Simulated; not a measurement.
AsH3OF6: 75As NMR of the central transition

Cell: a Materials Project structure (computed, not necessarily an observed phase).

```cif
data_structure
_symmetry_space_group_name_H-M 'P 1'
_symmetry_Int_Tables_number 1
_cell_length_a 4.8202
_cell_length_b 6.3476
_cell_length_c 7.5289
_cell_angle_alpha 86.030
_cell_angle_beta 84.833
_cell_angle_gamma 80.073
_cell_volume 225.65
loop_
_atom_site_label
_atom_site_type_symbol
_atom_site_fract_x
_atom_site_fract_y
_atom_site_fract_z
_atom_site_occupancy
H1 H 0.09606 0.37188 0.72557 1
H2 H 0.90394 0.62812 0.27443 1
H3 H 0.03947 0.13624 0.67419 1
H4 H 0.96053 0.86376 0.32581 1
H5 H 0.87279 0.24891 0.85168 1
H6 H 0.12721 0.75109 0.14832 1
As7 As 0.45051 0.76558 0.75609 1
As8 As 0.54949 0.23442 0.24391 1
O9 O 0.95623 0.27396 0.72813 1
O10 O 0.04377 0.72604 0.27187 1
F11 F 0.33183 0.52216 0.73761 1
F12 F 0.66817 0.47784 0.26239 1
F13 F 0.18073 0.89391 0.62254 1
F14 F 0.81927 0.10609 0.37746 1
F15 F 0.20428 0.81717 0.94241 1
F16 F 0.79572 0.18283 0.05759 1
F17 F 0.55094 0.01177 0.77435 1
F18 F 0.44906 0.98823 0.22565 1
F19 F 0.70240 0.63865 0.89435 1
F20 F 0.29760 0.36135 0.10565 1
F21 F 0.67796 0.71521 0.56801 1
F22 F 0.32204 0.28479 0.43199 1
```

Atoms are numbered from 1 in the order listed; like atoms form one site, named after its first atom.

Computed with an electronic-structure code: DFT, PBE, plane waves and PAW, scalar-relativistic, 420 eV cutoff, Γ-centred 5×4×3 k-points, Fermi–Dirac smearing 0.02 eV.

75As has I = 3/2 and Q = 311.0 mb (Pyykkö 2018); at 7.05 T its Larmor frequency is ν₀ = 51.6 MHz. Only the quadrupole interaction is simulated: positions count from each site's isotropic chemical shift, and J coupling is left out, as are shift anisotropy and dipolar coupling, which fast spinning averages.

**Question.** Simulate the second-order pattern (fast magic-angle spinning, Gaussian broadening 0.8 kHz) of site As (6 F at 1.72–1.77 Å).

**Answer.** The calculation gives C_Q = -3.15 MHz and η = 0.94, so ν_Q = 1.58 MHz and the centre of gravity lies at -121 ppm (-6.22 kHz).

(offset (kHz), height): (-14.46, 0), (-13.80, 5), (-13.14, 15), (-12.48, 18), (-11.82, 19), (-11.15, 20), (-10.49, 22), (-9.83, 23), (-9.17, 26), (-8.51, 30), (-7.85, 51), (-7.18, 89), (-6.52, 100), (-5.86, 74), (-5.20, 55), (-4.54, 46), (-3.88, 41), (-3.21, 37), (-2.55, 33), (-1.89, 31), (-1.23, 29), (-0.57, 25), (0.10, 11), (0.76, 1)

At this cell the PBE pressure is 6 GPa, so with PBE the cell would grow if it were relaxed. The entry's cell may itself be off. The largest force is 0.5 eV/Å, so the atoms aren't at the calculated equilibrium and relaxing them would move these values.

Run time: the run behind this (22 atoms in its input) took 45 s on one thread of AMD EPYC 7R43 (Zen 3). The command was `dft run input.yaml --threads 1 --pin off --max-ram 2560MiB --backend cpu --events-out ev --progress --plain --runs-dir out`. The host was shared, so the time is rough. The program was a development build.
